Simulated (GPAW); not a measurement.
Crystal: TiPd.

```
CELL_PARAMETERS angstrom
2.81471 0.00000 0.00000
0.00000 2.81471 0.00000
0.00000 0.00000 3.86576
ATOMIC_POSITIONS crystal
Pd 0.50000 0.50000 0.50000
Ti 0.00000 0.00000 0.00000
```

The cell comes from a database or a generator and needn't be the stable form of this composition.

```yaml
Program: GPAW 26.7.0
Task: relaxation of cell and atoms
Functional: PBEsol
Potentials_or_basis: PAW data sets generated in the run's folder for this functional
Cutoff: 600 eV
Basis: pw
k_mesh: 9 × 9 × 7
Occupations: fermi-dirac, width 0.05 eV
Spin: no spin polarisation
```

At the start: pressure -3.9 GPa; volume 15.31 Å³/atom.

Problem. How do energy, volume and symmetry change on relaxing?

Solution. Over 3 steps the energy falls by 3.4 meV/atom and the volume is 14.95 Å³/atom (-2.4 %); space group P4/mmm (No. 123, to 0.05 Å).

The path:
```tsv
step	energy change (eV)	largest force (eV/Å)	pressure (GPa)	volume (Å³)
1	0.0000	0.0000	-3.93	30.63
2	-0.0044	0.0000	-2.62	30.38
3	-0.0069	0.0000	0.10	29.91
```

Final structure:
```
Pd Ti
1.0
     2.79429    0.00000    0.00000
     0.00000    2.79429    0.00000
     0.00000    0.00000    3.83007
Pd Ti
1 1
Cartesian
  1.3971 1.3971 1.9150
  0.0000 0.0000 0.0000
```

Caveat: the real-space grid changes only in steps as the cell moves.

Cost: the PBEsol cell relaxation behind this (2 atoms in its input) needed 81 s of wall time on one thread of Arm Neoverse V2. The host was shared, so the time is rough.
